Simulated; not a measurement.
A run of the program is set up as follows.

The input input.yaml:

```yaml
crystal:
  lattice:
    - [3.88551, 0.0, 0.0]
    - [0.0, 3.88551, 0.0]
    - [0.0, 0.0, 7.3489]
  atoms:
    - { symbol: Bi, position: [0.0, 0.5, 0.67096] }
    - { symbol: Bi, position: [0.5, 0.0, 0.32904] }
    - { symbol: Cl, position: [0.5, 0.0, 0.8528] }
    - { symbol: Cl, position: [0.0, 0.5, 0.1472] }
    - { symbol: O, position: [0.5, 0.5, 0.5] }
    - { symbol: O, position: [0.0, 0.0, 0.5] }
hamiltonian:
  xc: pbe
  pseudopotentials: { kind: paw }
kpoints:
  mp_grid: { grid: [7, 7, 4] }
scf:
  occupations: { method: gaussian, width: 0.012 }
output:
  forces: true
  stress: true
  eigenvalues: true
  write_density: true
  write_potential: true
  elf: true
  volumetric_format: npy
```

Potentials or basis: built-in PAW.

Launch:

```console
$ dft run input.yaml --threads 2 --pin off --max-ram 5632MiB --backend cpu --events-out ev --progress --plain --runs-dir out
```

**Question.** Predict the largest force.

**Answer.** 0.337 eV/Å.

**Question.** What does it give for the band gap on the k mesh?

**Answer.** 2.64 eV, indirect (least direct gap 3.02 eV).

**Question.** Predict the pressure.

**Answer.** 4.2 GPa.

Stress tensor (GPa, compression positive):
```
4.24 0.00 0.00
0.00 4.24 0.00
0.00 0.00 4.01
```

Caveat: odd divisions of the mesh miss points on the zone boundary, where band edges often lie, so the gap on the mesh can be too wide; spin-orbit coupling is left out, which as a rule narrows the gap of such compounds by several tenths of an eV. A k mesh can miss the band edges.

Timing: a run of the PBE single point behind this (6 atoms in its input) took 1.9 s of wall time on 2 threads of Intel Xeon 6975P-C (Granite Rapids), with a peak memory of 0.48 GiB. The host was shared, so the time is rough. The program was a development build.
